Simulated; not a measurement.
CrPbO3:

```
Pb Cr O
1.0
     3.91706    0.00000    0.00000
     0.00000    3.91706    0.00000
     0.00000    0.00000    3.91706
Pb Cr O
1 1 3
Direct
  0.50000 0.50000 0.50000
  0.00000 0.00000 0.00000
  0.50000 0.00000 0.00000
  0.00000 0.50000 0.00000
  0.00000 0.00000 0.50000
```

The cell is a database's computed one.

| Quantity | Value |
| --- | --- |
| Program | unnamed code |
| Task | single point |
| Functional | PBE |
| Potentials or basis | built-in PAW |
| Cutoff | 420 eV (not typed: the program's choice for these potentials) |
| k mesh | 7 × 7 × 7 |
| Occupations | fermi-dirac, width 0.05 eV |
| Spin | collinear spin, ferromagnetic start |
| Starting moments | [0.0, 3.0, 0.0, 0.0, 0.0] μB |

On this cell: pressure -4.8 GPa; largest force zero by symmetry; net moment 2.00 μB per cell; site moments Pb -0.01; Cr +1.73; O -0.03 μB; band gap on the k mesh none (metal or under the smearing width).

The same run follows on a disturbed copy (atoms moved at random, drawn with an rms of 0.05 Å):

```
CELL_PARAMETERS angstrom
3.91706 0.00000 0.00000
0.00000 3.91706 0.00000
0.00000 0.00000 3.91706
ATOMIC_POSITIONS crystal
Pb 0.49539 0.49914 0.48556
Cr 0.00834 0.00558 0.00325
O 0.49310 0.00030 0.99981
O 0.00451 0.49924 0.00167
O 0.99944 0.99727 0.50681
```

Problem. What changes?

Solution. The energy (extrapolated to zero smearing) moves by +2.2 meV/atom; pressure -4.3 GPa; largest force 0.246 eV/Å; net moment 2.00 μB per cell; site moments Pb -0.01; Cr +1.69; O -0.02, -0.03 μB; band gap on the k mesh none (metal or under the smearing width).

Forces in eV/Å, atoms in the order of the input:
```
Pb   0.079  0.074  0.106
Cr  -0.037 -0.039 -0.240
O    0.135  0.002  0.173
O   -0.121 -0.076  0.150
O   -0.056  0.040 -0.189
```

Stress tensor (GPa, compression positive):
```
-4.06  0.04  0.11
 0.04 -4.34  0.03
 0.11  0.03 -4.60
```

Caveats: a cell with one magnetic atom can't hold antiferromagnetic order, which such compounds often take; semilocal functionals often make such compounds metallic where correlation or magnetic order opens a gap, which also shifts bond lengths.

Of two timed runs behind this (PBE single point; inputs of 5 atoms), the shorter needed 3.4 s of wall time and the longer 63 s, on 2 threads of Arm Neoverse V2. Launch command: `dft run input.yaml --threads 2 --pin off --max-ram 5120MiB --backend cpu --events-out ev --progress --plain --runs-dir out`. The hosts were shared with other jobs. The program was a development build.
